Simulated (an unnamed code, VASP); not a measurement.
**One calculation of ZrSi, two programs**

The input INCAR:

```
PREC = Accurate
ENCUT = 520
EDIFF = 1E-6
ISMEAR = -1
SIGMA = 0.05
LREAL = F
LASPH = T
NELM = 100
ALGO = Fast
ISIF = 2
LWAVE = F
LCHARG = T
GGA = PE
LELF = T
LVHAR = T
NBANDS = 24
```

The input KPOINTS:

```
regular mesh
0
Gamma
  9 9 9
```

Contents of POSCAR:

```
ZrSi
1.0
    1.8820000000     -4.9585000000      0.0000000000
    1.8820000000      4.9585000000      0.0000000000
    0.0000000000      0.0000000000      3.7480000000
Zr Si
2 2
Direct
    0.3544000000      0.6456000000      0.7500000000
    0.6456000000      0.3544000000      0.2500000000
    0.0776000000      0.9224000000      0.7500000000
    0.9224000000      0.0776000000      0.2500000000
```

Input for the unnamed code:

```yaml
crystal:
  lattice:
    - [1.882, -4.9585, 0.0]
    - [1.882, 4.9585, 0.0]
    - [0.0, 0.0, 3.748]
  atoms:
    - { symbol: Zr, position: [0.3544, 0.6456, 0.75] }
    - { symbol: Zr, position: [0.6456, 0.3544, 0.25] }
    - { symbol: Si, position: [0.0776, 0.9224, 0.75] }
    - { symbol: Si, position: [0.9224, 0.0776, 0.25] }
kpoints:
  mp_grid: { grid: [9, 9, 9] }
  band_path:
    path:
      - [0.0, 0.0, 0.0]
      - [-0.5, 0.5, 0.0]
      - [-0.2860146013, 0.7139853987, 0.0]
      - [0.2860146013, 0.2860146013, 0.0]
      - [0.0, 0.0, 0.0]
      - [0.0, 0.0, 0.5]
      - [0.2860146013, 0.2860146013, 0.5]
      - [-0.2860146013, 0.7139853987, 0.5]
      - [-0.5, 0.5, 0.5]
    npoints: 14
scf:
  occupations: { method: fermi_dirac, width: 0.05 }
hamiltonian:
  xc: pbe
  pseudopotentials: { kind: all_electron, lapw: { basis_error: 0.0005 } }
output:
  forces: true
  stress: true
  eigenvalues: true
  populations: true
  dos: { projected: true, de: 0.2, e_range: [-14, 8] }
```

Alike in both runs: task single point; functional PBE; k mesh 9 × 9 × 9; occupations fermi-dirac, width 0.05 eV; no spin polarisation.

|  | VASP | unnamed code |
| --- | --- | --- |
| version | VASP 6.6.1 | unnamed code |
| potentials or method | VASP PAW PBE potentials, release 64 (Zr_sv, Si) | all-electron LAPW, scalar-relativistic |
| plane-wave cutoff (eV) | 520 | see its input |

VASP gave:

```
pressure (GPa)                                  : 1.9
largest component of the traceless stress (GPa) : 0.37
rms of the force components (eV/Å)              : 0.061
```

Question: Which values does the unnamed code return?

Answer: Pressure (GPa): 1.8; largest component of the traceless stress (GPa): 0.40; rms of the force components (eV/Å): 0.066.

Atom by atom the forces differ by 0.005 eV/Å (rms over components). The unnamed code ran all-electron here, so the differences hold the error of VASP's frozen core and of both bases.

Time and hardware:

- unnamed code: 46 s of wall time on 1 thread (processor not recorded), started by `dft run input.yaml --threads 1 --pin off --max-ram 3072MiB --backend cpu --events-out ev --progress --plain --runs-dir out`.

Each time is that of a single run on a host shared with other jobs, which can slow it. A time includes anything else that the run computed. The unnamed code was a development build. These times show the scale of the cost.
